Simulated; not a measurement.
The system is In.

```
In
1.0
     3.36384    0.00000    0.00000
    -1.68192    2.91317    0.00000
     0.00000    0.00000   10.79971
In
4
Direct
  0.66667 0.33333 0.75000
  0.00000 0.00000 0.50000
  0.33333 0.66667 0.25000
  0.00000 0.00000 0.00000
```

This isn't the form of In at room conditions, which is tetragonal.

Base run:

- Program: an electronic-structure code
- Functional: r2SCAN
- Potentials or basis: all-electron LAPW, scalar-relativistic
- Cutoff: 155 eV (chosen from the basis error)
- Basis error allowed: 0.002 eV/atom
- k mesh: 9 × 9 × 3
- Occupations: fermi-dirac, width 0.05 eV
- Spin: no spin polarisation

Its results: pressure -0.2 GPa.

**Question.** The run is repeated on the same cell with these changes: functional from r2SCAN to LDA. What comes out?

**Answer.** Pressure -2.9 GPa.

Wall time of the runs with 4 atoms in the input: LDA band structure, 18 s; r2SCAN band structure, 21 s. They ran on 2 threads of Arm Neoverse V1. Each time covers all that its run computed. The hosts were shared, and the program was a development build.
